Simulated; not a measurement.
# Calculated ¹⁷O nuclear quadrupole resonance for Li₂CO₃

Cell: an entry of the Crystallography Open Database (COD).

Space group C2/c (No. 15); a = 8.3900, b = 5.0000, c = 6.2100 Å, β = 114.50°.

```
site  Wyckoff  site symmetry       x       y       z
  Li       8f              1  0.7030  0.9500  0.8400
   C       4e              2  0.5000  0.5570  0.2500
  O7       8f              1  0.1450  0.9330  0.3200
 O11       4e              2  0.5000  0.8130  0.2500
```

One atom of each set is listed; the run and its k-mesh use a cell of 12 atoms with edges of 4.88, 4.88, 6.21 Å.

Computed with an electronic-structure code: DFT, PBE, plane waves and PAW, scalar-relativistic, 420 eV cutoff, Γ-centred 5×5×4 k-points, Fermi–Dirac smearing 0.02 eV.

¹⁷O: I = 5/2, Q = -25.58 mb (year-2017 value). Static lattice, zero field.

Problem. Predict the zero-field ¹⁷O lines of each site.

Solution. For I = 5/2 and η = 0 the lines are 3|C_Q|/20 and twice that; η pulls their ratio below 2. At large η the states mix, and weaker lines appear at sums of the main ones; lines under 5 % of the strongest are left out.

| site | atoms | V_zz (10²¹ V/m²) | C_Q (MHz) | η | line frequencies (MHz) |
| --- | --- | --- | --- | --- | --- |
| O7 | 4 | 11.71 | -7.24 | 0.97 | 1.88, 1.93, 3.80 |
| O11 | 2 | -11.75 | 7.27 | 0.99 | 1.91, 1.93, 3.83 |

The calculated pressure of 6 GPa (PBE) comes largely from the unrelaxed atoms: it is 0.9 GPa once they are relaxed in the same cell. The largest force is 1.9 eV/Å, so the atoms aren't at the calculated equilibrium and relaxing them would move these values.

Time and hardware: of two timed runs behind this (inputs of 12 atoms), the shorter took 10 s of wall time and the longer 31 s, on one thread of Arm Neoverse V2. Launch command: `dft run input.yaml --threads 1 --pin off --max-ram 2560MiB --backend cpu --events-out ev --progress --plain --runs-dir out`. The hosts were shared, so the times are rough. The program was a development build.
